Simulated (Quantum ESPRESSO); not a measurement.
NaF (Villiaumite) in Quantum ESPRESSO: the effect of strain

NaF (Villiaumite):

```xyz
2
Lattice="0.0000 2.3200 2.2272 2.3200 0.0000 2.2272 2.3200 2.3200 0.0000" Properties=species:S:1:pos:R:3 pbc="T T T"
Na    0.0000    0.0000    0.0000
F     2.3200    2.3200    2.2272
```

Alike in all runs:

* Program: Quantum ESPRESSO 7.5
* Task: relaxation of the atoms
* Functional: PBE
* Potentials or basis: SSSP 1.3 efficiency PBE
* Cutoff: 748 eV
* Density cutoff: 5987 eV
* k mesh: 10 × 10 × 10
* Occupations: fermi-dirac, width 0.05 eV
* Spin: no spin polarisation
* Kind of strain: uniaxial_z
* Mixing beta: 0.5
* Most SCF iterations: 120
* SCF threshold: 4e-10 Ry
* Most ionic steps: 40
* Forc conv thr: 0.0004 Ry/bohr
* Etot conv thr: 1e-05 Ry

Each run relaxes the cell or the atoms first.

```tsv
strain	gap on the mesh (eV)	pressure (GPa)
-0.04	?	?
-0.02	6.38	3.7
-0.01	6.33	3.1
0	6.27	2.5
0.01	6.22	1.9
0.02	6.17	1.5
0.04	6.07	0.6
```

What does the run with strain -0.04 give?

gap on the mesh 6.49 eV; pressure 5.2 GPa.

Worked out: A straight line through the other rows of the gap on the mesh, of slope -5.19 eV per unit of strain, extrapolates to 6.48 eV, against the run's 6.49. A parabola through the other rows of the pressure, of slope -74.3 GPa per unit of strain there, extrapolates to 5.1 GPa, against the run's 5.2.

Caveats: the relaxation stopped at its first step, so nothing moved.

A k mesh can miss the band edges.

Timing: 7 timed runs behind this (PBE relaxation; inputs of 2 atoms) took 12 to 25 s of wall time each (median 24 s), on one thread of Arm Neoverse V1. Launch command: `OMP_NUM_THREADS=1 pw.x -in pw.in > pw.out`. The hosts were shared with other jobs, which can slow a run.
